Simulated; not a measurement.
# TiP: the effect of Hubbard term

The system is TiP.

```
Ti P
1.0
     4.23391    0.00000    0.00000
    -2.11696    3.66667    0.00000
     0.00000    0.00000    4.87092
Ti P
2 2
Direct
  0.33333 0.66667 0.25000
  0.66667 0.33333 0.75000
  0.66667 0.33333 0.25000
  0.33333 0.66667 0.75000
```

The cell comes from a database or a generator and needn't be the stable form of this composition.

Alike in all runs:

* Program: an electronic-structure code
* Task: projected density of states
* Functional: PBEsol
* Potentials or basis: built-in PAW
* Cutoff: 420 eV (not typed: the program's choice for these potentials)
* k mesh: 7 × 7 × 6
* Occupations: fermi-dirac, width 0.05 eV
* Spin: no spin polarisation
* Hubbard projectors: ortho-atomic (the default)
* Double counting: fll (the default)

| Hubbard term | pressure (GPa) |
| --- | --- |
| none | -3.5 |
| Ti d U = 1 eV | -2.7 |
| Ti d U = 2 eV | -1.7 |
| Ti d U = 3 eV | ? |
| Ti d U = 4 eV | 0.4 |
| Ti d U = 5 eV | 1.7 |
| Ti d U = 6 eV | 4.0 |
| Ti d U = 8 eV | 11.7 |

Q: What does the run with Hubbard term Ti d U = 3 eV give?

A: Pressure -0.7 GPa.

Worked out: A parabola through the other rows of the pressure, of slope 1.27 GPa per eV there, gives -1.4 GPa, against the run's -0.7.

Caveats: the PAW data sets come from PBE, with cores solved anew for the run's functional, which leaves a small shift of forces and pressure; U without spin polarisation on a metal has little footing (some runs); the U is typed as a test and isn't derived for this compound (some runs).

Cost: 8 timed runs behind this (inputs of 4 atoms) took 11 to 16 s of wall time each (median 15 s), on 2 threads of Intel Xeon at 2.5 GHz (Skylake/Cascade Lake). Launch command: `dft run input.yaml --threads 2 --pin off --max-ram 5632MiB --backend cpu --events-out ev --progress --plain --runs-dir out`. The hosts were shared, and the program was a development build.
